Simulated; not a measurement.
All numbers below come from an electronic-structure code, DFT PBE, scalar-relativistic, plane waves, PAW. Settings: cutoff 420 eV, Γ-centred meshes spaced at most about 0.3 Å⁻¹, and about 0.25 Å⁻¹ or finer for metals (2π included), Gaussian smearing. No spin polarisation.

All energies are static (0 K, no zero-point motion).

Question: Order these relaxed structures of Ta₂Ni by energy, lowest first, with the energy over the lowest of them.
A.

Space group P4/mmm (No. 123). a = 2.800 Å, b = 2.800 Å, c = 6.371 Å, α = 90.00°, β = 90.00°, γ = 90.00°
| atom | site | symmetry | x | y | z |
| --- | --- | --- | --- | --- | --- |
| Ta | 2g | 4mm | 0.0000 | 0.0000 | 0.7839 |
| Ni | 1d | 4/mmm | 0.5000 | 0.5000 | 0.5000 |

B.

Space group Fd-3m:1 (No. 227). a = 7.498 Å, b = 7.498 Å, c = 7.498 Å, α = 90.00°, β = 90.00°, γ = 90.00°
```tsv
atom	site	symmetry	x	y	z
Ta	16c	.-3m	0.1250	0.1250	0.1250
Ni	8b	-43m	0.0000	0.0000	0.5000
```

C.

Space group Fm-3m (No. 225). a = 5.952 Å, b = 5.952 Å, c = 5.952 Å, α = 90.00°, β = 90.00°, γ = 90.00°
```tsv
atom	site	symmetry	x	y	z
Ta	8c	-43m	0.2500	0.2500	0.7500
Ni	4a	m-3m	0.0000	0.0000	0.0000
```

Answer: C (0 meV/atom), A (26 meV/atom), B (328 meV/atom). Forms: C fluorite type, Fm-3m; A P4/mmm; B cubic Laves (C15) type, Fd-3m. Counting all near atoms (those within 1.25 times the shortest distance at each site; a plus sign parts nearer from farther groups): C has Ta 4+6, Ni 8; A has Ta 9, Ni 12; B has Ta 6+6, Ni 16. All come from invented guesses. The lowest form computed isn't among them: it has space group I4/mcm (No. 140), 15.7 Å³/atom, is reached from a cell as deposited in COD and lies 0.57 eV/atom below the best shown. Even the lowest of the cells shown lies +0.32 eV/atom against the elements.

For metals, differences of a few meV/atom aren't resolved. Spin–orbit coupling, which can matter for Ta, is left out. A magnetic state wasn't ruled out in cells without spin, among them Fd-3m. Cells relaxed within their symmetry can be saddle points. Some types were kept out of the candidates beforehand, so the set may lack a known form.
